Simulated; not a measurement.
NiO2:

```
Ni O
1.0
     1.40213    0.80952    6.97429
    -1.40213    0.80952    6.97429
     0.00000   -1.61904    6.97429
Ni O
1 2
Direct
  0.00000 0.00000 0.00000
  0.37879 0.37879 0.37879
  0.62121 0.62121 0.62121
```

The cell comes from a database or a generator and needn't be the stable form of this composition.

```yaml
Program: an electronic-structure code
Task: relaxation of cell and atoms
Functional: BLYP
Dispersion: D3(BJ)
Potentials_or_basis: built-in PAW
Cutoff: "420 eV (not typed: the program's choice for these potentials)"
k_mesh: 11 × 11 × 11
Occupations: fermi-dirac, width 0.05 eV
Spin: collinear spin, ferromagnetic start
Starting_moments: "[1.0, 0.0, 0.0] μB"
```

At the start: volume 15.83 Å³/atom.

How do energy, volume and symmetry change on relaxing?

It ends after 17 steps and the volume is 10.72 Å³/atom (-32.3 %); space group R-3m (No. 166, to 0.05 Å); moment 0.00 μB per cell.

Step by step:
```tsv
step	energy change (eV)	largest force (eV/Å)	volume (Å³)
1	0.0000	0.2531	47.50
2	-0.0108	0.1757	47.42
3	-0.0214	0.0286	46.67
4	-0.0272	0.0087	45.82
5	-0.0432	0.0172	43.47
6	-0.0627	0.1136	41.05
7	-0.0872	0.2324	38.58
8	-0.1161	0.3701	36.13
9	-0.1544	0.2244	33.34
10	-0.1649	0.0100	33.32
11	-0.1693	0.0030	32.82
12	-0.1567	0.0064	32.82
13	-0.1624	0.0066	32.21
14	-0.1620	0.0001	32.27
15	-0.1590	0.0004	32.27
16	-0.1598	0.0018	32.17
17	-0.1590	0.0018	32.17
```

Final structure:
```yaml
crystal:
  lattice:
    - [1.41829, 0.81885, 4.61624]
    - [-1.41829, 0.81885, 4.61624]
    - [0.00000, -1.63770, 4.61624]
  atoms:
    - { symbol: Ni, position: [0.00000, 0.00000, 0.00000] }
    - { symbol: O, position: [0.40171, 0.40171, 0.40171] }
    - { symbol: O, position: [0.59829, 0.59829, 0.59829] }
```

Caveat: the volume moved by over 15 %; the plane-wave basis is chosen anew once the cell has moved, so the energies of steps on either side of that aren't comparable; the pressure holds a Pulay correction of +1.1 GPa for the finite cutoff; the PAW data sets come from PBE, with cores solved anew for the run's functional, which leaves a small shift of forces and pressure; the starting moments weren't kept.

Run time: the BLYP+D3(BJ) cell relaxation behind this (3 atoms in its input) took 3.3 min of wall time on 2 threads of Arm Neoverse V2, with a peak memory of 0.54 GiB. The command was `dft run input.yaml --threads 2 --pin off --max-ram 5632MiB --backend cpu --events-out ev --progress --plain --runs-dir out`. The host was shared, so the time is rough. The program was a development build.
